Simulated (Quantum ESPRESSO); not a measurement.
# NiO2 in Quantum ESPRESSO: convergence with smearing width

Input of the first run (smearing width 0.5 eV); the others differ in this setting and in those tied to it:

File pw.in:

```
&CONTROL
  calculation = 'scf'
  prefix = 'pwscf'
  outdir = './tmp'
  pseudo_dir = './pseudo'
  tprnfor = .true.
  tstress = .true.
  disk_io = 'nowf'
/
&SYSTEM
  ibrav = 0
  nat = 3
  ntyp = 2
  ecutwfc = 98
  nbnd = 25
  occupations = 'smearing'
  smearing = 'mv'
  degauss = 0.03674932
  nspin = 2
  starting_magnetization(1) = 0.0556
  starting_magnetization(2) = 0
/
&ELECTRONS
  conv_thr = 6d-10
  electron_maxstep = 120
  mixing_beta = 0.3
/
ATOMIC_SPECIES
Ni    58.6934 Ni.upf
O     15.9990 O.upf
CELL_PARAMETERS angstrom
   2.4377000000   -1.4070500000    0.0000000000
   2.4377000000    1.4070500000    0.0000000000
  -1.6073222799    0.0000000000    4.5253057372
ATOMIC_POSITIONS crystal
Ni    -0.0026700000   -0.0020020000    0.0021630000
O      0.2702660000    0.2613270000    0.7714700000
O      0.7330140000    0.7440620000    0.2320530000
K_POINTS automatic
4 4 2 0 0 0
```

Potentials or basis: PseudoDojo 0.4.1 SR LDA standard.

Command:

```bash
$ OMP_NUM_THREADS=1 pw.x -in pw.in > pw.out
```

The cell isn't the ideal one: atoms moved at random, drawn with an rms of 0.02 Å.

Hardware: 1 thread of INTEL(R) XEON(R) PLATINUM 8581C CPU @ 2.10GHz (Emerald Rapids), with other jobs on the host.

Q: The values tried are 0.5 eV, 0.3 eV, 0.2 eV, 0.136 eV, 0.1 eV, 0.05 eV, 0.025 eV, 0.01 eV, loosest first. From which on does the energy stay within 1 meV/atom of the tightest run that finished?

A: From 0.136 eV on.

```
smearing width  energy less the tightest run, at zero smearing (meV/atom)  pressure (GPa)  largest force (eV/Å)  gap on the mesh (eV)  SCF cycles  CPU time (s)  peak memory (GiB)
        0.5 eV                                                      32.64          -24.12                 2.445                 0.673          14            39               0.12
        0.3 eV                                                      11.58          -23.76                 2.411                 0.674          15            39               0.12
        0.2 eV                                                      15.46          -22.83                 2.378                 0.657          14            36               0.12
      0.136 eV                                                       0.69          -23.32                 2.380                 0.657          14            37               0.12
        0.1 eV                                                       0.00          -23.35                 2.380                 0.657          14            32               0.12
       0.05 eV                                                       0.00          -23.35                 2.380                 0.657          14            32               0.12
      0.025 eV                                                       0.00          -23.35                 2.380                 0.657          14            32               0.12
       0.01 eV                                                       0.00          -23.35                 2.380                 0.657          14            32               0.12
```

Against the tightest run, the pressure stays within 0.1 GPa from 0.136 eV on; the largest force stays within 0.005 eV/Å from 0.2 eV on; the gap on the mesh stays within 0.01 eV from 0.2 eV on. The tightest run that finished is the yardstick and may itself not be fully converged.

Caveat, for the tightest run too: the k mesh is coarse (spacing up to 0.69 Å⁻¹), so the values aren't converged; this smearing can shift energies of a crystal with a gap.

Quantum ESPRESSO was version 7.5.
